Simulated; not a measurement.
Ag2PdO2 (started from an entry of an open crystallographic database), relaxed with r2SCAN+rVV10. It is orthorhombic, Immm (No. 71); conventional cell a = 2.990 Å, b = 4.545 Å, c = 9.824 Å, 13.35 Å³ an atom. Around Ag lie 4 O at 2.27–2.60 Å; around Pd lie 4 O at 2.04 Å; around O lie 2 Pd at 2.04 Å and 4 Ag at 2.27–2.60 Å.

```
Ag Pd O
1.0
    -1.49523    2.27272    4.91221
     1.49523   -2.27272    4.91221
     1.49523    2.27272   -4.91221
Ag Pd O
2 1 2
Direct
  0.35774 0.35774 0.00000
  0.64226 0.64226 0.00000
  0.00000 0.00000 0.00000
  0.85866 0.35866 0.50000
  0.14134 0.64134 0.50000
```

The questions ask for values computed with an electronic-structure code on this geometry. Calculated for a static, non-magnetic cell.

Given (10×10×10 mesh): r2SCAN gives an indirect gap of 0.30 eV, from W to Γ; the least direct gap is 1.16 eV at Γ.

(1) Estimate the gap with PBE on 10×10×10.

(2) Estimate the gap with HSE06 on 6×6×6.

(3) Order these levels by the gap that they give, smallest first.
A. PBE0
B. PBE
C. r2SCAN
D. HSE06

Answers

(1) With PBE the valence top lies at W and the conduction bottom at Γ, 0.02 eV higher; the smallest vertical gap, at Γ, is 0.81 eV. (With 0.02 eV of smearing so small a gap leaves both edges partly filled, and it could close between the points sampled.) The gap differs by -0.28 eV from r2SCAN's.

(2) HSE06 gives an indirect gap of 1.16 eV, from W to Γ; the least direct gap is 2.28 eV at Γ. The gap differs by +0.86 eV from r2SCAN's.

(3) B (0.02 eV), C (0.30 eV), D (1.16 eV), A (1.87 eV).

The runs are scalar-relativistic, without spin-orbit coupling.

Time and hardware: 6 timed runs behind this (inputs of 5 atoms) took 11 s to 2.1 min of wall time each (median 76 s), on 2 threads of AMD EPYC 7R13 (Zen 3), plus one NVIDIA H100 GPU for 2 of the runs. Among them: PBE band structure, 11 s on 2 threads; r2SCAN single point, 21 s on 2 threads; PBE0 single point, 2 min on one NVIDIA H100 GPU, with 2 threads; HSE06 single point, 2.1 min on one NVIDIA H100 GPU, with 2 threads. This isn't a like-for-like benchmark. The hosts were shared, and the program was a development build.
